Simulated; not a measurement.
GaP:

```
CELL_PARAMETERS angstrom
3.84172 0.00000 0.00000
-1.92086 3.32703 0.00000
0.00000 0.00000 6.33293
ATOMIC_POSITIONS crystal
Ga 0.33333 0.66667 0.00005
Ga 0.66667 0.33333 0.50005
P 0.33333 0.66667 0.37395
P 0.66667 0.33333 0.87395
```

Measurements of this composition are mostly on another form, of space group No. 216.

Base run:

| Item | Value |
| --- | --- |
| Program | unnamed code |
| Functional | PBEsol |
| Potentials or basis | all-electron LAPW, non-relativistic |
| Cutoff | 255 eV (chosen from the basis error) |
| Basis error allowed | 0.002 eV/atom |
| k mesh | 8 × 8 × 4 |
| Occupations | fermi-dirac, width 0.05 eV |
| Spin | no spin polarisation |

Its results: band gap on the k mesh 1.48 eV, direct; pressure 0.2 GPa.

Q: The run is repeated on the same cell with these changes: potentials or basis from all-electron LAPW, non-relativistic to all-electron LAPW, inner shells corrected to Dirac's equation. What comes out?

A: Band gap on the k mesh 1.27 eV, direct; pressure -0.6 GPa.

Caveats: relativity is left out, which matters for the heavier elements (some runs).

Of two timed runs behind this (PBEsol band structure; inputs of 4 atoms), the shorter needed 51 s of wall time and the longer 52 s, on 2 threads of Intel Xeon at 2.5 GHz (Skylake/Cascade Lake). The hosts were shared with other jobs. The program was a development build.
